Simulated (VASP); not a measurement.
# YHSe in VASP: one cell, several levels of theory, part 2 of 2

VASP 6.6.1, plane waves, PAW.

## Step 3: Single point with r2SCAN

INCAR

```
ENCUT = 520.000000
SIGMA = 0.010000
EDIFF = 1.00e-07
ALGO = Normal
METAGGA = R2SCAN
PREC = Accurate
IBRION = -1
ISIF = 2
ISMEAR = 0
NBANDS = 16
NELM = 120
NSW = 0
LASPH = .TRUE.
LCHARG = .FALSE.
LWAVE = .FALSE.
LREAL = .FALSE.
```

KPOINTS

```
KPOINTS created by Atomic Simulation Environment
0
Gamma
12 12 6
0 0 0
```

KPOINTS_OPT

```
special points
6
Reciprocal
0.0000000000 0.0000000000 0.0000000000 1
0.5000000000 0.0000000000 0.0000000000 1
0.3333333333 0.3333333333 0.0000000000 1
0.0000000000 0.0000000000 0.5000000000 1
0.5000000000 0.0000000000 0.5000000000 1
0.3333333333 0.3333333333 0.5000000000 1
```

POSCAR

```
Y  H  Se
 1.0000000000000000
     3.8527503043219240    0.0000000000288674    0.0000000000000000
    -1.9263751521859622    3.3365796379665795    0.0000000000000000
     0.0000000000000000    0.0000000000000000    3.9137362669000000
 Y   H   Se
   1   1   1
Cartesian
  0.0000000000000000  0.0000000000000000  0.0000000000000000
 -0.0000000000166667  2.2243864253206755  0.0000000000000000
  1.9263751521526289  1.1121932126747716  1.9568681334500000
```

Started as:

```bash
> mpirun -np 1 vasp_std
```

Standard output, without the iteration lines:

```text
POSCAR found type information on POSCAR Y H Se
 POSCAR found :  3 types and       3 ions
 -----------------------------------------------------------------------------
|                                                                             |
|                                                                             |
|     You enforced a specific xc type in the INCAR file but a different       |
|     I HOPE YOU KNOW WHAT YOU ARE DOING!                                     |
|                                                                             |
 -----------------------------------------------------------------------------

 LDA part: xc-table for (None), standard interpolation
 POSCAR, INCAR and KPOINTS ok, starting setup
 FFT: planning ... GRIDC
 FFT: planning ... GRID_SOFT
 FFT: planning ... GRID
 WAVECAR not read
 entering main loop
 Start KPOINTS_OPT (optional k-point list driver)
k-point batch [1-6\6]
```

OSZICAR:

```text
N       E                     dE             d eps       ncg     rms          rms(c)
DAV:   1     0.317922101152E+02    0.31792E+02   -0.90492E+03  2432   0.108E+03
DAV:   2    -0.447556906157E+02   -0.76548E+02   -0.73520E+02  3296   0.212E+02
DAV:   3    -0.480691181315E+02   -0.33134E+01   -0.32873E+01  3472   0.356E+01
DAV:   4    -0.481369336429E+02   -0.67816E-01   -0.67783E-01  2928   0.510E+00
DAV:   5    -0.481383659320E+02   -0.14323E-02   -0.14322E-02  3320   0.616E-01    0.280E+01
DAV:   6    -0.432571488901E+02    0.48812E+01   -0.21046E+00  3560   0.108E+01    0.187E+01
DAV:   7    -0.431424859174E+02    0.11466E+00   -0.21009E+00  2928   0.908E+00    0.592E+00
DAV:   8    -0.430698781810E+02    0.72608E-01   -0.20566E-01  2616   0.302E+00    0.203E+00
DAV:   9    -0.430574151080E+02    0.12463E-01   -0.58464E-02  3096   0.150E+00    0.538E-01
DAV:  10    -0.430568449979E+02    0.57011E-03   -0.31841E-03  2912   0.388E-01    0.232E-01
DAV:  11    -0.430569056499E+02   -0.60652E-04   -0.22082E-04  3392   0.127E-01    0.114E-01
DAV:  12    -0.430569035632E+02    0.20867E-05   -0.14811E-05  3080   0.254E-02    0.182E-02
DAV:  13    -0.430569046601E+02   -0.10969E-05   -0.58584E-06  3032   0.159E-02    0.590E-03
DAV:  14    -0.430569042966E+02    0.36356E-06   -0.70534E-07  2944   0.575E-03    0.300E-03
DAV:  15    -0.430569043383E+02   -0.41759E-07   -0.71467E-08  1800   0.213E-03
   1 F= -.43056904E+02 E0= -.43056904E+02  d E =-.129586E-53
       N       E                     dE             ncg
DAV:   1     0.933699525736E+03   -0.34623E+04      192
DAV:   2     0.489150319122E+03   -0.44455E+03      264
DAV:   3     0.470891543993E+03   -0.18259E+02      272
DAV:   4     0.470600619936E+03   -0.29092E+00      248
DAV:   5     0.470595123399E+03   -0.54965E-02      264
DAV:   6     0.470595006988E+03   -0.11641E-03      240
DAV:   7     0.470595003164E+03   -0.38245E-05      232
DAV:   8     0.470595003030E+03   -0.13343E-06      232
DAV:   9     0.470595003025E+03   -0.53196E-08      176
```

Parts of OUTCAR:

```text
k-points           NKPTS =     76   k-points in BZ     NKDIM =     76   number of bands    NBANDS=     16

   NELECT =      18.0000    total number of electrons

   dimension x,y,z NGX =    30 NGY =   30 NGZ =   30
   dimension x,y,z NGXF=    60 NGYF=   60 NGZF=   60

  energy-cutoff  :      520.00
  volume of cell :       50.31
      direct lattice vectors                 reciprocal lattice vectors
     3.852750304  0.000000000  0.000000000     0.259554843  0.149854058  0.000000000
    -1.926375152  3.336579638  0.000000000    -0.000000000  0.299708117  0.000000000
     0.000000000  0.000000000  3.913736267     0.000000000  0.000000000  0.255510318

 k-points in reciprocal lattice and weights: KPOINTS created by Atomic Simulation Env
   0.00000000  0.00000000  0.00000000       0.001
   0.08333333 -0.00000000  0.00000000       0.007
   0.16666667  0.00000000  0.00000000       0.007
   0.25000000 -0.00000000  0.00000000       0.007
   0.33333333 -0.00000000  0.00000000       0.007
   0.41666667  0.00000000  0.00000000       0.007
   0.50000000 -0.00000000  0.00000000       0.003
   0.08333333  0.08333333  0.00000000       0.007
[... 68 more k-points ...]

 E-fermi :   3.7381

 k-point     1 :       0.0000    0.0000    0.0000
  band No.  band energies     occupation
      1     -39.8533      2.00000
      2     -19.1716      2.00000
      3     -19.0666      2.00000
      4     -19.0666      2.00000
      5      -9.8538      2.00000
      6       0.1412      2.00000
      7       2.0206      2.00000
      8       2.1983      2.00000
      9       2.1983      2.00000
     10       5.6513      0.00000
     11       7.9565      0.00000
     12       7.9565      0.00000
     13       8.1827      0.00000
     14       8.1827      0.00000
     15      11.4674      0.00000
     16      13.3479      0.00000

 k-point     2 :       0.0833   -0.0000    0.0000
  band No.  band energies     occupation
      1     -39.8519      2.00000
      2     -19.1688      2.00000
      3     -19.0887      2.00000
      4     -19.0707      2.00000
      5      -9.7957      2.00000
      6       0.0490      2.00000
      7       1.9672      2.00000
      8       2.0475      2.00000
      9       2.2073      2.00000
     10       6.0354      0.00000
     11       7.6196      0.00000
     12       7.9695      0.00000
     13       8.1321      0.00000
     14       8.2756      0.00000
     15      11.7669      0.00000
     16      13.3621      0.00000

 k-point     3 :       0.1667    0.0000    0.0000
  band No.  band energies     occupation
      1     -39.8480      2.00000
      2     -19.1611      2.00000
      3     -19.1483      2.00000
      4     -19.0820      2.00000
      5      -9.6348      2.00000
      6      -0.2621      2.00000
      7       1.8297      2.00000
      8       1.8637      2.00000
      9       2.2270      2.00000
     10       6.5767      0.00000
     11       7.3175      0.00000
     12       7.9998      0.00000
     13       8.0420      0.00000
     14       8.4941      0.00000
     15      12.0417      0.00000
     16      13.7387      0.00000

 k-point     4 :       0.2500   -0.0000    0.0000
  band No.  band energies     occupation
      1     -39.8426      2.00000
      2     -19.2278      2.00000
      3     -19.1506      2.00000
      4     -19.0974      2.00000
      5      -9.4083      2.00000
      6      -0.7299      2.00000
      7       1.6587      2.00000
      8       1.8113      2.00000
      9       2.2426      2.00000
     10       6.3076      0.00000
     11       7.8315      0.00000
     12       8.0095      0.00000
     13       8.2290      0.00000
     14       8.6940      0.00000
     15      12.1335      0.00000
     16      13.8540      0.00000

 k-point     5 :       0.3333   -0.0000    0.0000
  band No.  band energies     occupation
      1     -39.8373      2.00000
      2     -19.3053      2.00000
      3     -19.1401      2.00000
      4     -19.1126      2.00000
      5      -9.1723      2.00000
      6      -1.1825      2.00000
      7       1.5036      2.00000
      8       1.7629      2.00000
      9       2.2457      2.00000
     10       6.2905      0.00000
     11       7.6751      0.00000
     12       8.4998      0.00000
     13       8.5292      0.00000
     14       8.7645      0.00000
     15      11.8581      0.00000
     16      13.8606      0.00000

 k-point     6 :       0.4167    0.0000    0.0000
  band No.  band energies     occupation
      1     -39.8334      2.00000
      2     -19.3608      2.00000
      3     -19.1324      2.00000
      4     -19.1238      2.00000
      5      -8.9922      2.00000
      6      -1.4967      2.00000
      7       1.3984      2.00000
      8       1.6752      2.00000
      9       2.2407      2.00000
     10       6.6257      0.00000
     11       7.5672      0.00000
     12       8.6157      0.00000
     13       8.7376      0.00000
     14       8.8409      0.00000
     15      11.0036      0.00000
     16      14.6291      0.00000

 k-point     7 :       0.5000   -0.0000    0.0000
  band No.  band energies     occupation
      1     -39.8319      2.00000
      2     -19.3809      2.00000
      3     -19.1296      2.00000
      4     -19.1278      2.00000
      5      -8.9245      2.00000
      6      -1.6085      2.00000
      7       1.3614      2.00000
      8       1.6295      2.00000
      9       2.2375      2.00000
     10       6.8813      0.00000
     11       7.5289      0.00000
     12       8.5810      0.00000
     13       8.7135      0.00000
     14       8.9808      0.00000
     15      10.5762      0.00000
     16      14.8858      0.00000

 k-point     8 :       0.0833    0.0833    0.0000
  band No.  band energies     occupation
      1     -39.8492      2.00000
      2     -19.1636      2.00000
      3     -19.1283      2.00000
      4     -19.0796      2.00000
      5      -9.6862      2.00000
      6      -0.1536      2.00000
      7       1.8723      2.00000
      8       1.8989      2.00000
      9       2.2120      2.00000
     10       6.5889      0.00000
     11       7.1829      0.00000
     12       8.0093      0.00000
     13       8.0504      0.00000
     14       8.4656      0.00000
     15      12.0776      0.00000
     16      13.3855      0.00000

[... the tables of k-points 9 to 76 left out ...]

  Total       -0.2520047     -0.2520047     -0.0118824      0.0000000      0.0000000      0.0000000
  in kB       -8.0251904     -8.0251904     -0.3783984      0.0000000      0.0000000      0.0000000
  external PRESSURE =      -5.4762597 kB  Pullay stress =       0.0000000 kB

 POSITION                                       TOTAL-FORCE (eV/Angst)
 -----------------------------------------------------------------------------------
      0.00000      0.00000      0.00000        -0.000000      0.000000      0.000000
     -0.00000      2.22439      0.00000        -0.000000     -0.000000      0.000000
      1.92638      1.11219      1.95687         0.000000     -0.000000      0.000000
 -----------------------------------------------------------------------------------
    total drift:                               -0.000000      0.000000     -0.000000

  FREE ENERGIE OF THE ION-ELECTRON SYSTEM (eV)
  ---------------------------------------------------
  free  energy   TOTEN  =       -43.0569043383 eV

  energy  without entropy=      -43.0569043383  energy(sigma->0) =      -43.05690434
```

Hardware: 1 MPI rank of Intel Xeon Platinum 8488C, shared host.

The levels at the points of KPOINTS_OPT are read from vasprun.xml.

Levels at the named points, in eV from the top of band v (v: the last filled band by count, c: the next):

```csv
point,v−1,v,c,c+1
Γ,-1.43,-1.43,2.02,4.32
M,-2.00,-1.39,3.25,3.90
K,-2.26,-0.67,2.67,3.43
A,-1.07,0.00,2.34,2.34
L,-3.19,-2.21,4.26,5.37
H,-3.07,-2.45,4.67,4.96
```

The r2SCAN gap is 2.02 eV and indirect (A to Γ), with 2.34 eV as the least direct one. The pressure is -0.55 GPa; the forces vanish within 0.01 eV/Å.

## Step 4: Results

This closing draws on all 2 parts.

| level | gap (eV) | pressure (GPa) | unnamed code: gap (eV) | unnamed code: pressure (GPa) |
| --- | --- | --- | --- | --- |
| PBE | 1.50 | -0.33 | 1.51 | -0.30 |
| r2SCAN | 2.02 | -0.55 | 2.02 | -0.51 |

In words: The gap runs from 1.50 eV (PBE) to 2.02 eV (r2SCAN). The two programs agree on the gap within 0.02 eV, far less than the spread between functionals. Each program uses its own PAW datasets and cutoff. VASP's cell holds 18 valence electrons and the unnamed code's 28.

Wall times with 3 atoms in the input: PBE single point, 60 s; r2SCAN single point, 3.6 min. They ran on one MPI rank of Intel Xeon Platinum 8488C. This isn't a like-for-like benchmark. The machines were shared, so the times are rough.
